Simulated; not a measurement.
# ZrO2 (Pca2_1): relaxation of cell and atoms with PBE

Aim: the relaxation of cell and atoms of ZrO2 with PBE.

Everything below comes from runs of the program. Logs are shortened: lines on timing, memory, paths and dates and some standing lists are left out, and cuts for length are marked.

## Step 1: Starting point

Symmetry: Pca2_1, No. 29, orthorhombic system. The conventional cell has a = 5.260 Å, b = 5.068 Å, c = 5.077 Å, α = 90.00°, β = 90.00°, γ = 90.00°. Zr (site symmetry 1) is surrounded by 7 O at 2.05 to 2.26 Å. O (site symmetry 1) is surrounded by 4 Zr at 2.11 to 2.26 Å. O (site symmetry 1) is surrounded by 3 Zr at 2.05 to 2.15 Å.

Measurements of this composition are mostly on another form, of space group No. 14.

## Step 2: Relaxation of cell and atoms, PBE

input.yaml

```yaml
crystal:
  lattice:
    - [5.26, 0.0, 0.0]
    - [0.0, 5.068, 0.0]
    - [0.0, 0.0, 5.077]
  atoms:
    - { symbol: Zr, position: [0.53, 0.733, 0.25] }
    - { symbol: Zr, position: [0.47, 0.267, 0.75] }
    - { symbol: Zr, position: [0.03, 0.267, 0.25] }
    - { symbol: Zr, position: [0.97, 0.733, 0.75] }
    - { symbol: O, position: [0.729, 0.463, 0.5] }
    - { symbol: O, position: [0.271, 0.537, 0.0] }
    - { symbol: O, position: [0.229, 0.537, 0.5] }
    - { symbol: O, position: [0.771, 0.463, 0.0] }
    - { symbol: O, position: [0.861, 0.932, 0.394] }
    - { symbol: O, position: [0.139, 0.068, 0.894] }
    - { symbol: O, position: [0.361, 0.068, 0.394] }
    - { symbol: O, position: [0.639, 0.932, 0.894] }
hamiltonian:
  xc: pbe
  pseudopotentials: { kind: paw }
kpoints:
  mp_grid: { grid: [4, 4, 4] }
scf:
  occupations: { method: fermi_dirac, width: 0.05 }
output:
  forces: true
  stress: true
  eigenvalues: true
  write_density: true
  write_potential: true
  elf: true
  volumetric_format: npy
relax:
  f_tol: 0.01
  max_steps: 40
  cell: { stress_tol: 0.05 }
```

Potentials or basis: built-in PAW.

On the command line:

```
dft run input.yaml --threads 4 --pin off --max-ram 11264MiB --backend cpu --events-out ev --progress --plain --runs-dir out
```

Standard output:

```text
Warning: RAYON_NUM_THREADS=4 ignored (pool sized by the plan → 4); use --threads N
Engine: dft, aarch64-unknown-linux-gnu
Pseudopotentials: kind: paw
Pseudopotential: Zr, paw, valence charge 12, recommended cutoff 420 eV (normal), Zr.paw
Pseudopotential: O, paw, valence charge 6, recommended cutoff 420 eV (normal), O.paw
Functional definition: PBE
  parameter kappa = 0.804
  parameter beta = 0.06672455060314922
  exchange = pbe_x(kappa = kappa, mu = beta*pi^2/3)
  correlation = pbe_c(beta = beta)
Crystal: 12 atoms, lattice volume = 135.341 Å³
Basis set: ecut = 420 eV, 2629 PW (Γ), exchange–correlation on 72×72×72 points (8 copies of the dense FFT grid, shifted against one another)
Bands: 60, of which v1, the nominal top of the filled ones, is band 48 counted from 1 (47 counted from 0)
Symmetry: 4 space group operations
Space group: Pca21 (ITA 29), of the structure as read, at distance tolerance 5.1e-5 Å
k-points: 27 of 64 (time reversal used)
Non-local potential: Zr, projectors of the file, l = 0: 3, l = 1: 2, l = 2: 2, l = 3: 2
Non-local potential: O, projectors of the file, l = 0: 2, l = 1: 2, l = 2: 1
PAW form: soft (Blöchl's): semilocal exchange-correlation on the pseudo side does not see the compensation charge
PAW one-centre angular grid: Zr, 590 points (default); XC on 64 Gauss nodes
PAW one-centre angular grid: O, 110 points (default); XC on 64 Gauss nodes
Initial density: superposition of atomic densities (neutral atoms: chi_scale 0, normalization atom), corrected by the library's trained network
Initial wavefunctions: pseudopotential atomic-orbital guess
Functional: x = pbe(κ = 0.804, μ = 0.2195149727645171), c = pbe(β = 0.06672455060314922)
SCF iter   1: F=—  HF=-21295.763870 eV  |F-HF|=—  |Δ(HF+E_count)|=         —  Δρ=4.31e-3  dr2=2.10e-2  ethr=1.77e-3  ⟨swp⟩=5.2  Hψ=6215  notcnv=0  defer=1
preconditioner: auto → Resta (q_TF=auto, 2.577 Å⁻¹)  ε∞=4.2  [insulator: Δε(μ)=3.931 eV  Ē_g=16.701 eV  σ=0.050 eV  W_gap=1.00  n_scr=32 (ndim 8)  ℏωp=29.9 eV  f_vac=0.004  D(μ)=0.00/eV (n_scr^D=0)  ε∞_Penn≈4.2]
SCF iter   2: F=—  HF=-21295.760822 eV  |F-HF|=—  |Δ(HF+E_count)|=   3.05e-3  Δρ=2.24e-3  dr2=2.50e-3  ethr=2.19e-5  ⟨swp⟩=2.0  Hψ=3093  notcnv=0  defer=18
SCF iter   3: F=—  HF=-21295.761057 eV  |F-HF|=—  |Δ(HF+E_count)|=   2.35e-4  Δρ=1.07e-3  dr2=7.91e-4  ethr=2.60e-6  ⟨swp⟩=2.1  Hψ=2216  notcnv=0  defer=18
SCF iter   4: F=—  HF=-21295.761310 eV  |F-HF|=—  |Δ(HF+E_count)|=   2.53e-4  Δρ=4.80e-4  dr2=1.60e-4  ethr=8.24e-7  ⟨swp⟩=2.0  Hψ=2572  notcnv=0  defer=18
SCF iter   5: F=—  HF=-21295.761361 eV  |F-HF|=—  |Δ(HF+E_count)|=   5.12e-5  Δρ=1.04e-4  dr2=8.62e-6  ethr=1.66e-7  ⟨swp⟩=2.0  Hψ=2124  notcnv=0  defer=18
SCF iter   6: F=—  HF=-21295.761226 eV  |F-HF|=—  |Δ(HF+E_count)|=   1.34e-4  Δρ=2.09e-5  dr2=4.52e-7  ethr=8.98e-9  ⟨swp⟩=2.6  Hψ=2615  notcnv=0  defer=18
SCF iter   7: F=-21295.761226 eV  HF=-21295.761226 eV  |F-HF|=1.28e-8  |Δ(HF+E_count)|=   2.36e-9  Δρ=3.75e-6  dr2=9.17e-9  ethr=1.04e-10  ⟨swp⟩=13.6  Hψ=11040  notcnv=0
SCF 1 converged in 7 iterations: F = -21295.761226 eV  dr2 = 9.17e-9
relax step   1: F+E_penalty+E_count = -21295.76122626 eV  Δ(F+E_penalty+E_count) = +0.000e0 eV  max|allowed force component| = 1.909e-1 eV/Å  Δτ_max = 0.0000 Å  P = +6.178 GPa  Ω = 135.341 Å³  (7 SCF iters, dr2 threshold 1.00e-7 eV, accepted)
Crystal: 12 atoms, lattice volume = 139.585 Å³
Basis set: ecut = 420 eV, 2733 PW (Γ), exchange–correlation on 72×72×72 points (8 copies of the dense FFT grid, shifted against one another)
Initial density: handed on by an earlier stage of this run
Initial wavefunctions: those handed on with the density
iter 1 solved again at ethr=3.28e-5 eV; its pass at ethr=3.10e-3 eV (dr2=3.15e-2 eV) is discarded
SCF iter   1: F=—  HF=-21295.823972 eV  |F-HF|=—  |Δ(HF+E_count)|=         —  Δρ=5.36e-3  dr2=3.10e-2  ethr=3.28e-5  ⟨swp⟩=1.0  Hψ=7506  notcnv=0
preconditioner: auto → Resta (q_TF=auto, 2.563 Å⁻¹)  ε∞=4.2  [insulator: Δε(μ)=3.810 eV  Ē_g=16.499 eV  σ=0.050 eV  W_gap=1.00  n_scr=32 (ndim 8)  ℏωp=29.5 eV  f_vac=0.008  D(μ)=0.00/eV (n_scr^D=0)  ε∞_Penn≈4.2]
[... 86 lines left out ...]
SCF 9 converged in 6 iterations: F = -21295.846533 eV  dr2 = 2.43e-11
relax step   9: F+E_penalty+E_count = -21295.84653278 eV  Δ(F+E_penalty+E_count) = -8.185e-4 eV  max|allowed force component| = 7.198e-3 eV/Å  Δτ_max = 0.0000 Å  P = +0.010 GPa  Ω = 139.177 Å³  stress off target by 1.64e-2 GPa  SCF on the basis re-selected at this cell (its energy is not comparable with the rows above)  (6 SCF iters)
basis re-selected at this cell: Δ(F+E_penalty+E_count) = -8.185e-4 eV, ΔP = +0.005 GPa vs the last step (what re-selecting the basis moved, of the pressure what is left beyond the Pulay correction that the steps carried, after the strain that the cell walked since its last selection, with what the two solves' SCF thresholds leave and, on support functions, any second-order correction that the steps lacked; it is no measure of the basis error at this ecutwfc). This SCF's stress stands 1.64e-2 GPa from its target on what of the cell is left free (relax.cell.stress_tol is 5.00e-2 GPa) and its largest allowed force component is 7.20e-3 eV/Å (relax.f_tol is 1.00e-2 eV/Å): within both
SCF converged after 6 iterations
Free energy (F): -21295.846533 eV
Harris-Foulkes:  -21295.846533 eV  (|F-HF|=4.37e-11)
Internal energy: -21295.846533 eV  (E = F + TS)
E sigma→0 (E₀):  -21295.846533 eV
Fermi energy:    12.716083 eV
--- Per-component energies (eV) ---
  E_band       = -337.292443
  E_kinetic    = 2744.209593
  E_local      = -4820.921155  (includes V_loc(G=0)·N_el)
  E_nonlocal   = 685.649792
  E_hartree    = 1590.883103
  E_xc         = -1245.660943
  E_vxc        = -1528.267573  (∫ρ·V_xc dr)
  E_paw        = -13075.280717  (= ΣΔE_a)
  E_vpaw       = -599.749299  (= ΣTr[D̂ρ^β])
  E_aug_tail   = 0.019833  (compensation charges beyond the density's cutoff)
  E_ewald      = -7174.746038
  E_smearing   = -0.000000  (= −TS)
  E_closure    = 0.000000  (closes the sum)
  Σ components = -21295.846533   (vs F -21295.846533, Δ=0.00e0)
--- Forces (eV/Å), atoms counted from 1 ---
  atom   1  Zr     0.00062301     0.00719803     0.00034311
  atom   2  Zr    -0.00062301    -0.00719803     0.00034311
  atom   3  Zr     0.00062301    -0.00719803     0.00034311
  atom   4  Zr    -0.00062301     0.00719803     0.00034311
  atom   5  O      0.00054631     0.00017601    -0.00036842
  atom   6  O     -0.00054631    -0.00017601    -0.00036842
  atom   7  O      0.00054631    -0.00017601    -0.00036842
  atom   8  O     -0.00054631     0.00017601    -0.00036842
  atom   9  O      0.00097350    -0.00014464     0.00002621
  atom  10  O     -0.00097350     0.00014464     0.00002621
  atom  11  O      0.00097350     0.00014464     0.00002621
  atom  12  O     -0.00097350    -0.00014464     0.00002621
  max |Σ_I F_I| component: 3.61e-6 eV/Å
--- Stress (GPa, compression-positive) ---
        0.016404       0.000000       0.000000
        0.000000       0.003486       0.000000
        0.000000       0.000000       0.009936
  P = ⅓ Tr σ = 0.0099 GPa (0.099 kbar)
--- Band table (eV; the first three rows and the last of 27) ---
  k-point 0: bands = ["-36.8705", "-36.8176", "-36.8158", "-36.8125", "-15.4059", "-15.4029", "-15.3750", "-15.0250", "-14.9546", "-14.9198", "-14.9162", "-14.8889", "-14.8722", "-14.7598", "-14.7419", "-14.7332", "-6.7991", "-5.7109", "-5.5844", "-5.5590", "-4.9102", "-4.9035", "-4.8841", "-4.6835", "5.7680", "5.8736", "5.9981", "6.3323", "6.5367", "6.5891", "7.8705", "7.8900", "8.0171", "8.0776", "8.4248", "8.5862", "8.8265", "8.9097", "9.0092", "9.3469", "9.3789", "9.6478", "9.7470", "9.8972", "10.0544", "10.5591", "10.6935", "10.8153", "15.1707", "15.1759", "15.4102", "15.6524", "15.6612", "15.9431", "16.1556", "16.4221", "16.6404", "16.9727", "17.0145", "17.0598"]
  k-point 1: bands = ["-36.8621", "-36.8210", "-36.8173", "-36.8160", "-15.3403", "-15.3338", "-15.3290", "-15.0881", "-14.9825", "-14.9373", "-14.9303", "-14.8980", "-14.8430", "-14.8098", "-14.7828", "-14.7626", "-6.5497", "-5.6843", "-5.5793", "-5.5667", "-5.0743", "-4.8907", "-4.8808", "-4.7855", "5.8928", "6.0289", "6.3037", "6.4660", "6.6732", "7.0997", "7.5122", "7.5222", "7.8034", "8.1109", "8.1371", "8.6243", "8.6714", "8.7427", "8.9570", "9.2340", "9.3869", "9.5241", "9.8114", "9.9601", "10.0735", "10.4925", "10.6177", "10.6881", "14.8962", "15.1933", "15.2876", "15.5278", "15.8999", "16.0650", "16.1422", "16.1485", "16.9047", "17.1869", "17.1914", "17.2465"]
  k-point 2: bands = ["-36.8416", "-36.8416", "-36.8166", "-36.8166", "-15.2236", "-15.2236", "-15.2127", "-15.2127", "-15.0590", "-15.0590", "-14.9121", "-14.9121", "-14.8263", "-14.8263", "-14.8058", "-14.8058", "-5.9678", "-5.9678", "-5.6281", "-5.6281", "-5.0197", "-5.0197", "-4.8783", "-4.8783", "6.1470", "6.1470", "6.9614", "6.9614", "6.9677", "6.9677", "7.2486", "7.2486", "7.5430", "7.5430", "8.4581", "8.4581", "8.4726", "8.4726", "8.9848", "8.9848", "9.1825", "9.1825", "9.9775", "9.9775", "10.4485", "10.4485", "10.5623", "10.5623", "14.8166", "14.8166", "15.3201", "15.3201", "16.1388", "16.1388", "16.1903", "16.1903", "17.1721", "17.1721", "17.3102", "17.3102"]
  k-point 26: bands = ["-36.8290", "-36.8290", "-36.8290", "-36.8290", "-15.3772", "-15.3772", "-15.3772", "-15.3772", "-14.8397", "-14.8397", "-14.8397", "-14.8397", "-14.7915", "-14.7915", "-14.7915", "-14.7915", "-5.9439", "-5.9439", "-5.9439", "-5.9439", "-4.8124", "-4.8124", "-4.8124", "-4.8124", "6.8565", "6.8565", "6.8565", "6.8565", "7.0627", "7.0627", "7.0627", "7.0627", "8.1954", "8.1954", "8.1954", "8.1954", "8.8139", "8.8139", "8.8139", "8.8139", "9.4129", "9.4129", "9.4129", "9.4129", "9.9995", "9.9995", "9.9995", "9.9995", "14.8694", "14.8694", "14.8694", "14.8694", "15.8305", "15.8305", "15.8305", "15.8305", "16.7579", "16.7579", "16.7579", "16.7579"]
--- Relaxed structure (7 steps of the walk, 7 accepted, 2 SCFs on fresh bases) ---
  F+E_penalty+E_count = -21295.84653278 eV   max|allowed force component| = 7.198e-3 eV/Å   (the final SCF, on the basis selected at the relaxed cell)
  cell:  # Å, volume = 139.1765 Å³
    - [5.323716222623926, 0.0, 0.0]
    - [0.0, 5.098085778446511, 0.0]
    - [0.0, 0.0, 5.1279528767205305]
  atoms:
    - { symbol: Zr, position: [0.5306023689713408, 0.7342006910106721, 0.2500897372102601] }
    - { symbol: Zr, position: [0.46939763102865933, 0.2657993089893281, 0.7500897372102601] }
    - { symbol: Zr, position: [0.030602368971340745, 0.2657993089893281, 0.2500897372102601] }
    - { symbol: Zr, position: [0.9693976310286596, 0.7342006910106721, 0.7500897372102601] }
    - { symbol: O, position: [0.7260000597061085, 0.4653996369156148, 0.4985155403589694] }
    - { symbol: O, position: [0.27399994029389174, 0.5346003630843853, -0.0014844596410306774] }
    - { symbol: O, position: [0.22600005970610834, 0.5346003630843853, 0.4985155403589694] }
    - { symbol: O, position: [0.7739999402938919, 0.4653996369156148, -0.0014844596410306774] }
    - { symbol: O, position: [0.8644396610753754, 0.9349724919040988, 0.3953947224307705] }
    - { symbol: O, position: [0.13556033892462482, 0.06502750809590141, 0.8953947224307705] }
    - { symbol: O, position: [0.3644396610753752, 0.06502750809590141, 0.3953947224307705] }
    - { symbol: O, position: [0.6355603389246248, 0.9349724919040988, 0.8953947224307705] }
```

Wall time 47 s (4 threads of Arm Neoverse V2, shared host); peak memory 0.56 GiB.

What came out:

| Property | Result |
| --- | --- |
| Free energy | -21295.8465 eV |
| Relaxed volume | 11.60 Å³/atom |
| Relaxed cell | a = 5.324 Å, b = 5.098 Å, c = 5.128 Å, α = 90.00°, β = 90.00°, γ = 90.00° |
| Space group after relaxing (to 0.05 Å) | Pca2_1 (No. 29) |
| Energy gained by relaxing | 7.1 meV/atom |
| Ionic steps | 9 |
| Pressure after relaxing | 0.0 GPa |
| Largest force after relaxing | 0.007 eV/Å |
| Band gap on the k mesh | 3.86 eV, indirect (least direct gap 3.99 eV) |

Forces in eV/Å, atoms in the order of the input:
```
Zr   0.001  0.007  0.000
Zr  -0.001 -0.007  0.000
Zr   0.001 -0.007  0.000
Zr  -0.001  0.007  0.000
O    0.001  0.000  0.000
O   -0.001  0.000  0.000
O    0.001  0.000  0.000
O   -0.001  0.000  0.000
O    0.001  0.000  0.000
O   -0.001  0.000  0.000
O    0.001  0.000  0.000
O   -0.001  0.000  0.000
```

The path:
```
step  energy change (eV)  largest force (eV/Å)  volume (Å³)
   1              0.0000                0.2358       135.34
   2             -0.0552                0.0957       139.59
   3             -0.0634                0.0927       138.97
   4             -0.0629                0.0832       139.13
   5             -0.0670                0.0342       138.79
   6             -0.0667                0.0112       139.00
   7             -0.0851                0.0107       139.00
   8             -0.0845                0.0072       139.18
   9             -0.0853                0.0072       139.18
```

Final structure:
```
CELL_PARAMETERS angstrom
5.32372 0.00000 0.00000
0.00000 5.09809 0.00000
0.00000 0.00000 5.12795
ATOMIC_POSITIONS crystal
Zr 0.53060 0.73420 0.25009
Zr 0.46940 0.26580 0.75009
Zr 0.03060 0.26580 0.25009
Zr 0.96940 0.73420 0.75009
O 0.72600 0.46540 0.49852
O 0.27400 0.53460 0.99852
O 0.22600 0.53460 0.49852
O 0.77400 0.46540 0.99852
O 0.86444 0.93497 0.39539
O 0.13556 0.06503 0.89539
O 0.36444 0.06503 0.39539
O 0.63556 0.93497 0.89539
```

Levels at points of the mesh, in eV from the valence-band top:
```
              k point  band 46  band 47  band 48  band 49  band 50  band 51
   (0.00, 0.00, 0.00)    -0.26    -0.12     0.00     4.36     4.36     4.59
  (0.00, 0.00, -0.50)    -0.37    -0.25    -0.25     4.00     4.00     4.50
  (0.00, -0.50, 0.00)    -0.40    -0.17    -0.13     3.86     4.26     4.36
 (0.00, -0.50, -0.50)    -0.89    -0.36    -0.36     3.96     3.96     4.22
  (-0.50, 0.00, 0.00)    -0.65    -0.40    -0.40     4.48     4.48     4.86
 (-0.50, 0.00, -0.50)    -0.67    -0.67    -0.67     4.45     4.45     4.45
 (-0.50, -0.50, 0.00)    -0.70    -0.46    -0.46     4.19     4.19     4.42
(-0.50, -0.50, -0.50)    -0.82    -0.82    -0.82     4.05     4.05     4.05
```

Caveat: the plane-wave basis is chosen anew once the cell has moved, so the energies of steps on either side of that aren't comparable; the pressure holds a Pulay correction of +0.7 GPa for the finite cutoff. PBE gaps usually lie below the measured ones, often by a third to a half.
